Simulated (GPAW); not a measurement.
Crystal: AgI.

```xyz
2
Lattice="0.0000 3.2365 3.2365 3.2365 0.0000 3.2365 3.2365 3.2365 0.0000" Properties=species:S:1:pos:R:3 pbc="T T T"
I     4.8548    4.8548    4.8548
Ag    0.0000    0.0000    0.0000
```

Measurements of this composition are mostly on another form, of space group No. 229.

Base run:

```yaml
Program: GPAW 26.7.0
Functional: PBE
Potentials_or_basis: GPAW PAW data sets (gpaw-data 1.2.1)
Cutoff: 600 eV
Basis: pw
k_mesh: 7 × 7 × 7
Occupations: fermi-dirac, width 0.05 eV
Spin: no spin polarisation
```

Its results: band gap on the k mesh 1.34 eV, direct; pressure 2.5 GPa.

**Question.** The run is repeated on the same cell with these changes: functional from PBE to LDA; potentials or basis from GPAW PAW data sets (gpaw-data 1.2.1) to the program's PAW data sets (release 1.2.1) made for this functional. What comes out?

**Answer.** Band gap on the k mesh 1.05 eV, direct; pressure -1.8 GPa.

Caveats: spin-orbit coupling is left out, which moves the levels of the heavy elements.

Of two timed runs behind this (inputs of 2 atoms), the shorter needed 61 s of wall time and the longer 78 s, on one thread of Arm Neoverse V1 or Arm Neoverse V2. For example: LDA band structure, 78 s. The hosts were shared, so the times are rough.
